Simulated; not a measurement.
This log comes from an electronic-structure code, run on SiO₂ (Ima2) from a database of computed structures. The cell was relaxed beforehand with r2SCAN.

The cell given to it:
```
CELL_PARAMETERS angstrom
-4.91840 4.27288 2.55182
4.91840 -4.27288 2.55182
4.91840 4.27288 -2.55182
ATOMIC_POSITIONS crystal
Si 0.85020 0.59238 0.44181
Si 0.15057 0.40838 0.55819
Si 0.85020 0.90838 0.75781
Si 0.15057 0.09238 0.24219
O 0.92290 0.76837 0.27205
O 0.06192 0.06192 0.00000
O 0.49632 0.26837 0.34547
O 0.49632 0.65085 0.72795
O 0.12413 0.27351 0.35062
O 0.92289 0.77351 0.64938
O 0.06192 0.56192 0.50000
O 0.92290 0.15085 0.65453
```

Main lines of the log:
```
scf.n_extra_bands = 7 over 32 filled bands (N_el = 64.0): the run solves 39 bands
Functional definition: PBE
Crystal: 12 atoms, lattice volume = 214.514 Å³
Basis set: ecut = 420 eV, 4211 PW (Γ)
Symmetry: 4 space group operations
Space group: Ima2 (ITA 46)
k-points: 46 of 216 (time reversal used)
preconditioner: auto → Resta (q_TF=auto, 2.230 Å⁻¹)  ε∞=2.7  [insulator: Δε(μ)=5.749 eV  σ=0.020 eV  ℏωp=20.3 eV]
Free energy (F): -7096.262475 eV
Fermi energy:    2.409819 eV
--- Per-component energies (eV) ---
  E_band       = -469.387775
  E_kinetic    = 1612.214496
  E_local      = -5967.076572
  E_nonlocal   = 481.409570
  E_hartree    = 2329.858781
  E_xc         = -817.217830
  E_vxc        = -948.536810
  E_paw        = -3325.696213
  E_vpaw       = -307.150867
  E_ewald      = -1409.775632
--- Forces (eV/Å), atoms counted from 1 ---
  atom   1  Si      0.02423    -0.01451    -0.00614
  atom   2  Si    -0.02423      0.01451    -0.00614
  atom   3  Si    -0.02423    -0.01451    -0.00614
  atom   4  Si      0.02423      0.01451    -0.00614
  atom   5  O     -0.22976    -0.17574    -0.11841
  atom   6  O       0.00000      0.00000      0.18489
  atom   7  O     -0.22976      0.17574    -0.11841
  atom   8  O       0.22976      0.17574    -0.11841
  atom   9  O       0.00000    -0.30221      0.06421
  atom  10  O       0.00000      0.30221      0.06421
  atom  11  O       0.00000      0.00000      0.18489
  atom  12  O       0.22976    -0.17574    -0.11841
--- Stress (GPa, compression-positive) ---
        3.473818       0.000000       0.000000
        0.000000       3.588366       0.000000
        0.000000       0.000000       3.633130
  P = ⅓ Tr σ = 3.5651 GPa (35.651 kbar)
--- Band table (eV; the first three rows and the last of 46) ---
  k-point 0: bands = […, -1.5637, -1.5224, -1.4386, -0.9449, -0.8478, -0.7279, 5.2448, 8.5044, 8.5692, 8.7438, …]
  k-point 1: bands = […, -1.6263, -1.5786, -1.2195, -0.9218, -0.8706, -0.6721, 5.4036, 8.0306, 8.6126, 8.8269, …]
  k-point 2: bands = […, -1.6457, -1.6081, -1.0152, -0.8931, -0.8508, -0.5975, 5.8363, 7.2957, 8.6166, 8.8606, …]
  k-point 45: bands = […, -1.7628, -1.5927, -0.9464, -0.8940, -0.5080, -0.5051, 7.2192, 7.2260, 7.5864, 7.8055, …]
```

Task: Which of these blocks stood in the input: relax, gw, phonons, dielectric, magnetization (spin_orbit)?

Result: None of them. A single point prints forces and stress when the output block asks for them.

Task: Which k mesh was typed?

Result: 6×6×6, Γ-centred.

Task: How were the bands filled?

Result: With smearing of width σ = 0.02 eV (Fermi-Dirac in this run).

Wall time 8.1 s on 1 × NVIDIA H100 80GB HBM3 with 2 threads of AMD EPYC 7R13 Processor (Zen 3), with other jobs on the host, load about 1.4 per core; peak host memory 1.3 GiB.

The values are computed, spin-unpolarised, and not measurements.
